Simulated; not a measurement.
Runs of the program on Sb. The structure is trigonal, space group R-3m (No. 166). The conventional cell has a = 4.308 Å, b = 4.308 Å, c = 11.274 Å, α = 90.00°, β = 90.00°, γ = 120.00°. Around Sb (site symmetry 3m) lie 3 Sb at 2.91 Å.

| task | level | potentials or basis | spin | cell | cutoff (eV) | points for each segment of the path | gap on the mesh (eV) | pressure (GPa) | V0 of scaled cells (Å³/atom) | relaxed volume (Å³/atom) | B0 (GPa) | largest force (eV/Å) |
| --- | --- | --- | --- | --- | --- | --- | --- | --- | --- | --- | --- | --- |
| relaxation of cell and atoms | RPBE+D4 | built-in PAW | off | relaxed | 420 | - | - | 0.0 | - | 28.81 | - | - |
| equation of state | r2SCAN | built-in PAW | off | as given | 500 | - | - | - | 31.08 | - | 54 | - |
| equation of state | PBEsol | PseudoDojo PBEsol | off | as given | 1088 | - | - | - | 30.19 | - | 57 | - |
| relaxation of cell and atoms | LDA | built-in PAW | off | relaxed | 420 | - | - | 0.0 | - | 29.24 | - | 0.01 |
| relaxation of cell and atoms | exchange-only PBE | built-in PAW | off | relaxed | 420 | - | 0.83 | 0.0 | - | 64.27 | - | - |
| relaxation of cell and atoms | rPW86-PBE+rVV10 | built-in PAW | off | relaxed | 420 | - | - | 0.0 | - | (c) | - | 0.01 |
| band structure | BLYP | built-in PAW | off | as given | 420 | 14 | (a) | 6.8 | - | - | - | (b) |
| equation of state | PBEsol | built-in PAW | SOC, no magnetisation | as given | 420 | - | - | - | 30.26 | - | 57 | - |

Alike in all rows: k mesh 8 × 8 × 8; smearing fermi-dirac 0.05 eV.

Estimate the missing entries.

(a) none; (b) 0.13; (c) 33.10.

Caveats: the PAW data sets come from PBE, with cores solved anew for the run's functional, which leaves a small shift of forces and pressure (some runs); the plane-wave basis is chosen anew once the cell has moved, so the energies of steps on either side of that aren't comparable (some runs); the cell was scaled at fixed shape and fractional positions, which overstates the stiffness of a crystal with free parameters, most of all of layers and chains (some runs); spin-orbit coupling is left out, which moves the levels of the heavy elements (some runs); the PAW data sets were made with another functional, which shifts forces and pressure a little (some runs); the volume moved by over 15 % (some runs); the volume moved by +113 % from the deposited cell, more than functionals usually miss (some runs).

A k mesh can miss the band edges, and rows without SOC leave out spin-orbit coupling on Sb.

Runs at the PBE level aren't shown here.

Timing: 8 timed runs behind this (inputs of 2 atoms) took 4.3 to 90 s of wall time each (median 30 s), on 2 threads of Arm Neoverse V1. For example: BLYP band structure, 4.3 s; LDA cell relaxation, 8.3 s; RPBE+D4 cell relaxation, 11 s; PBEsol equation of state, 42 s; r2SCAN equation of state, 48 s; PBEsol equation of state with spin-orbit coupling, 90 s. Launch command of the longest: `dft run input.yaml --threads 2 --pin off --max-ram 5120MiB --backend cpu --events-out ev --progress --plain --runs-dir out`. Each time covers all that its run computed. The hosts were shared, so the times are rough. The program was a development build.
